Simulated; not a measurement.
**Bands of AlFe$_{2}$B$_{2}$**

```yaml
crystal:
  lattice:
    - [1.46085, -5.49955, 0.00000]
    - [1.46085, 5.49955, 0.00000]
    - [0.00000, 0.00000, 2.85630]
  atoms:
    - { symbol: Al, position: [0.50000, 0.50000, 0.50000] }
    - { symbol: Fe, position: [0.85404, 0.14596, 0.00000] }
    - { symbol: Fe, position: [0.14596, 0.85404, 0.00000] }
    - { symbol: B, position: [0.29320, 0.70680, 0.50000] }
    - { symbol: B, position: [0.70680, 0.29320, 0.50000] }
```

Atom numbers follow the list: Al1, Fe2, Fe3, B4, B5.

The cell is COD entry 4343330, as deposited and not checked against the literature; nothing was relaxed.

Other magnetic orders may lie lower; this is the state that the run reached.

Theory: DFT, PBE, all-electron LAPW, scalar-relativistic.

Settings: a Γ-centred 10×10×10 k mesh, Fermi–Dirac smearing of 0.05 eV, basis error target 1 meV/atom, spin-polarised from start moments Fe2 3, Fe3 3 μB, ending with a cell moment of 2.65 μB.

Points in fractions of the reciprocal vectors of this cell: Γ (0, 0, 0), Y (-0.5, 0.5, 0), C0 (-0.268, 0.732, 0), Σ0 (0.268, 0.268, 0), Z (0, 0, 0.5), A0 (0.268, 0.268, 0.5), E0 (-0.268, 0.732, 0.5), T (-0.5, 0.5, 0.5). The path joins them by straight lines in the order Γ–Y–C0–Σ0–Γ–Z–A0–E0–T; legs that retrace an earlier one aren't tabulated. Energies are in eV from the Fermi level.

(1) List the spin-up levels at A0 between -8 and 5.5 eV.

(2) List the spin-down levels at C0 between -8 and 5.5 eV.

(3) List the spin-down levels at Z between -8 and 5.5 eV.

(4) What is the band gap?

Results:

(1) -5.77, -5.53, -5.25, -5.19, -3.69, -3.62, -1.83, -1.64, -1.47, -1.20, -1.12, -0.88, 1.96, 2.05, 2.95, 3.21, 4.04.

(2) -7.60, -5.00, -4.40, -2.98, -2.90, -2.78, -2.55, -0.72, -0.62, 0.38, 0.68, 0.83, 0.94, 3.24, 3.51.

(3) -6.48, -5.80, -4.49, -4.25, -3.40, -1.91, -1.70, -1.06, -0.93, 0.05, 0.79, 0.99, 2.58, 2.78, 2.80, 3.65.

(4) none: bands cross the Fermi level, a metal.

The run behind this (5 atoms in its input) took 84 s of wall time on 2 threads (processor not recorded). The program was a development build.
